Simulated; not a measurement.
RbAu:

```xyz
2
Lattice="4.0980 0.0000 0.0000 0.0000 4.0980 0.0000 0.0000 0.0000 4.0980" Properties=species:S:1:pos:R:3 pbc="T T T"
Au    0.0000    0.0000    0.0000
Rb    2.0490    2.0490    2.0490
```

* Program: an electronic-structure code
* Task: relaxation of cell and atoms
* Functional: revPBE
* Potentials or basis: built-in PAW
* Cutoff: 420 eV (not typed: the program's choice for these potentials)
* k mesh: 7 × 7 × 7
* Occupations: fermi-dirac, width 0.05 eV
* Spin: no spin polarisation

At the start: volume 34.41 Å³/atom.

**Question.** Where does the relaxation end?

**Answer.** It ends after 5 steps and the volume is 41.25 Å³/atom (+19.9 %); space group Pm-3m (No. 221, to 0.05 Å).

The path:
| step | energy change (eV) | largest force (eV/Å) | volume (Å³) |
| --- | --- | --- | --- |
| 1 | 0.0000 | 0.0000 | 68.82 |
| 2 | -0.0471 | 0.0000 | 72.98 |
| 3 | -0.0802 | 0.0000 | 79.83 |
| 4 | -0.0820 | 0.0000 | 82.51 |
| 5 | -0.0829 | 0.0000 | 82.51 |

Final structure:
```
Au Rb
1.0
     4.35344    0.00000    0.00000
     0.00000    4.35344    0.00000
     0.00000    0.00000    4.35344
Au Rb
1 1
Direct
  0.00000 0.00000 0.00000
  0.50000 0.50000 0.50000
```

Caveat: the volume moved by over 15 %; the plane-wave basis is chosen anew once the cell has moved, so the energies of steps on either side of that aren't comparable; the PAW data sets come from PBE, with cores solved anew for the run's functional, which leaves a small shift of forces and pressure.

Timing: the revPBE cell relaxation behind this (2 atoms in its input) took 4.1 s of wall time on 2 threads of Arm Neoverse V2, with a peak memory of 0.33 GiB. Launch command: `dft run input.yaml --threads 2 --pin off --max-ram 5632MiB --backend cpu --events-out ev --progress --plain --runs-dir out`. The host was shared, so the time is rough. The program was a development build.
